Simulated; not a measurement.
Crystal: NiI2.

```
I Ni
1.0
     1.94600    1.12352    6.54467
    -1.94600    1.12352    6.54467
     0.00000   -2.24705    6.54467
I Ni
2 1
Cartesian
  0.0000 0.0000 14.7255
  0.0000 0.0000 4.9085
  0.0000 0.0000 0.0000
```

- Program: an electronic-structure code
- Task: relaxation of cell and atoms
- Functional: LDA
- Potentials or basis: built-in PAW
- Cutoff: 420 eV (not typed: the program's choice for these potentials)
- k mesh: 8 × 8 × 8
- Occupations: fermi-dirac, width 0.05 eV
- Spin: collinear spin, ferromagnetic start
- Starting moments: [0.0, 0.0, 1.0] μB

At the start: volume 28.62 Å³/atom.

**Question.** Where does the relaxation end?

**Answer.** It ends after 7 steps and the volume is 24.93 Å³/atom (-12.9 %); space group R-3m (No. 166, to 0.05 Å); moment 0.99 μB per cell.

Step by step:
```csv
step,energy change (eV),largest force (eV/Å),volume (Å³)
1,0.0000,1.1769,85.85
2,-0.2661,0.3969,81.90
3,-0.3140,0.0431,77.71
4,-0.3209,0.0387,74.26
5,-0.3219,0.0040,74.90
6,-0.3222,0.0017,74.79
7,-0.3193,0.0020,74.79
```

Final structure:
```
I Ni
1.0
     1.88578    1.08875    6.07119
    -1.88578    1.08875    6.07119
     0.00000   -2.17751    6.07119
I Ni
2 1
Cartesian
  0.0000 0.0000 13.6043
  0.0000 0.0000 4.6092
  0.0000 0.0000 0.0000
```

Caveat: the plane-wave basis is chosen anew once the cell has moved, so the energies of steps on either side of that aren't comparable; the volume moved by -13 % from the deposited cell, more than functionals usually miss; the PAW data sets come from PBE, with cores solved anew for the run's functional, which leaves a small shift of forces and pressure.

Run time: the LDA cell relaxation behind this (3 atoms in its input) took 2.6 min of wall time on 2 threads of Intel Xeon at 2.5 GHz (Skylake/Cascade Lake), with a peak memory of 0.59 GiB. Command: `dft run input.yaml --threads 2 --pin off --max-ram 5632MiB --backend cpu --events-out ev --progress --plain --runs-dir out`. The host was shared, so the time is rough. The program was a development build.
